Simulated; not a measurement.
# TiPt: the cost of one run

Program: an electronic-structure code. Level of theory: DFT PBEsol, scalar-relativistic. These are calculated values, not measurements.

### Step 1. The starting structure

It takes space group Pm-3m (No. 221, cubic). Conventional cell: a = 3.192 Å, b = 3.192 Å, c = 3.192 Å, α = 90.00°, β = 90.00°, γ = 90.00°. Ti (site symmetry m-3m) has 8 Pt at 2.76 Å as nearest neighbours. Pt (site symmetry m-3m) has 8 Ti at 2.76 Å as nearest neighbours.

Structure file:

```cif
data_structure
_symmetry_space_group_name_H-M 'Pm-3m'
_symmetry_Int_Tables_number 221
_cell_length_a 3.1920
_cell_length_b 3.1920
_cell_length_c 3.1920
_cell_angle_alpha 90.000
_cell_angle_beta 90.000
_cell_angle_gamma 90.000
_cell_volume 32.52
loop_
_atom_site_label
_atom_site_type_symbol
_atom_site_symmetry_multiplicity
_atom_site_Wyckoff_symbol
_atom_site_fract_x
_atom_site_fract_y
_atom_site_fract_z
_atom_site_occupancy
Ti1 Ti 1 b 0.50000 0.50000 0.50000 1
Pt1 Pt 1 a 0.00000 0.00000 0.00000 1
```

The file gives the conventional cell by its symmetry; the runs use the cell typed in the input.

Atoms are numbered in the order of the input: Ti1, Pt2.

### Step 2. The deformed structure

Space group Pm-3m before, R-3m after.

### Step 3. All-electron LAPW

input.yaml reads:

```yaml
crystal:
  lattice:
    - [3.192, -0.03192, -0.03192]
    - [-0.03192, 3.192, -0.03192]
    - [-0.03192, -0.03192, 3.192]
  atoms:
    - { symbol: Ti, position: [0.5, 0.5, 0.5] }
    - { symbol: Pt, position: [0.0, 0.0, 0.0] }
kpoints:
  mp_grid: { grid: [10, 10, 10] }
  band_path:
    path:
      - [0.0, 0.0, 0.0]
      - [0.5, 0.0, 0.0]
      - [0.5, -0.5, 0.5]
      - [0.4804921086, -0.5195078914, 0.4804921086]
      - [0.4804921086, 0.4804921086, 0.4804921086]
      - [0.0, 0.0, 0.0]
      - [0.5, -0.5, 0.0]
    npoints: 5
scf:
  occupations: { method: fermi_dirac, width: 0.05 }
hamiltonian:
  xc: pbesol
  pseudopotentials: { kind: all_electron, lapw: { basis_error: 0.0005 } }
output:
  forces: true
  stress: true
  eigenvalues: true
```

Launch:

```console
$ dft run input.yaml --threads 1 --pin off --max-ram 3072MiB --backend cpu --events-out ev --progress --plain --runs-dir out
```

Q: Estimate wall time and peak memory on 1 thread of Arm Neoverse V2, shared host.

About 41 s, with a peak of 0.57 GiB.
